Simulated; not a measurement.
# Does relaxation matter for the field gradients of YN with Be replacing Y?

Start: a supercell of YN (rock salt type, Fm-3m) built from a computed structure from the Materials Project (it need not be an observed phase), with all atoms left at the host's positions.

Space group Fm-3m (No. 225); a = 14.6902 Å.

| site | Wyckoff | site symmetry | x | y | z |
| --- | --- | --- | --- | --- | --- |
| Be | 4a | m-3m | 0.0000 | 0.0000 | 0.0000 |
| Y2 | 48h | m.m2 | 0.1667 | 0.1667 | 0.0000 |
| Y5 | 32f | .3m | 0.3333 | 0.1667 | 0.1667 |
| Y15 | 24e | 4m.m | 0.5000 | 0.5000 | 0.3333 |
| N28 | 32f | .3m | 0.1667 | 0.1667 | 0.1667 |
| N30 | 24e | 4m.m | 0.5000 | 0.5000 | 0.1667 |
| N32 | 48i | m.m2 | 0.5000 | 0.3333 | 0.3333 |
| N41 | 4b | m-3m | 0.5000 | 0.5000 | 0.5000 |

One atom of each set is listed; the run and its k-mesh use a cell of 54 atoms with edges of 10.39, 10.39, 10.39 Å.

The numbers come from a DFT calculation (PBE, plane waves and PAW, scalar-relativistic, 420 eV cutoff, Γ-centred 2×2×2 k-points, Fermi–Dirac smearing 0.01 eV, cell charge -1).

The largest force at the start is 0.97 eV/Å. Relaxing the ions at fixed cell moves them by 0.049 Å at most (atom 2, Y) and 0.024 Å rms.

```json
{"site": "Be", "moved (Å)": "0.000", "first shell before": "6 N at 2.45 Å", "first shell after": "6 N at 2.47 Å", "V_zz before (10²¹ V/m²)": "0.00", "η before": "–"}
{"site": "Y2", "moved (Å)": "0.049", "first shell before": "6 N at 2.45 Å", "first shell after": "6 N at 2.41–2.48 Å", "V_zz before (10²¹ V/m²)": "0.47", "η before": "0.56"}
{"site": "Y5", "moved (Å)": "0.006", "first shell before": "6 N at 2.45 Å", "first shell after": "6 N at 2.45–2.46 Å", "V_zz before (10²¹ V/m²)": "<0.005", "η before": "–"}
{"site": "Y15", "moved (Å)": "0.007", "first shell before": "6 N at 2.45 Å", "first shell after": "6 N at 2.42–2.45 Å", "V_zz before (10²¹ V/m²)": "0.37", "η before": "0.00"}
{"site": "N28", "moved (Å)": "0.009", "first shell before": "6 Y at 2.45 Å", "first shell after": "6 Y at 2.44–2.46 Å", "V_zz before (10²¹ V/m²)": "-0.16", "η before": "0.00"}
{"site": "N30", "moved (Å)": "0.017", "first shell before": "5 Y at 2.45 Å, 1 Be at 2.45 Å", "first shell after": "5 Y at 2.41–2.42 Å, 1 Be at 2.47 Å", "V_zz before (10²¹ V/m²)": "1.95", "η before": "0.00"}
{"site": "N32", "moved (Å)": "0.001", "first shell before": "6 Y at 2.45 Å", "first shell after": "6 Y at 2.45–2.48 Å", "V_zz before (10²¹ V/m²)": "-0.25", "η before": "0.07"}
```

Problem. How do the gradients change?

Solution. 

```
site  V_zz after  η after  change of V_zz
  Be        0.00        –            0.00
  Y2        0.44     0.49               –
  Y5        0.14     0.00           +0.14
 Y15        0.67     0.00           +0.30
 N28       0.012     0.00           +0.17
 N30        2.41     0.00           +0.46
 N32        0.16     0.01               –
```

The largest change of V_zz along a kept axis is on N30, from 1.95 to 2.41. In per cent, |V_zz| changes by +24 on N (all sites that start above 0.5). On Y2, N32 the largest principal value lies along another axis in the second run, so the two V_zz can't be compared directly. Other sites without a gradient aren't listed.

The defect repeats with the cell of 54 atoms, so it feels its images: sites between two images don't show the values beside a lone defect, and zeros or small values of η there can come from the images' arrangement. A uniform background compensates the cell's charge. Without spin–orbit coupling (the program notes it for Y) the gradients can shift by some per cent, and by up to a factor of two, as the program warns. With a gap of 0.3 eV on this mesh, small gradients can still move by 0.1 × 10²¹ V/m² or more as the k-mesh gets denser.
Before: The neighbours have not yet relaxed around the defect (largest force 0.97 eV/Å), so a real crystal will differ.
After: The relaxation keeps the site symmetry m-3m of the start, so the impurity can't leave its site; a start off the site could end lower.

Of two timed runs behind this (inputs of 54 atoms), the shorter took 77 s of wall time and the longer 3 min, on one thread of Arm Neoverse V2. Launch command: `dft run input.yaml --threads 1 --pin off --max-ram 3072MiB --backend cpu --events-out ev --progress --plain --runs-dir out`. The machines were shared, so the times are rough. The program was a development build.
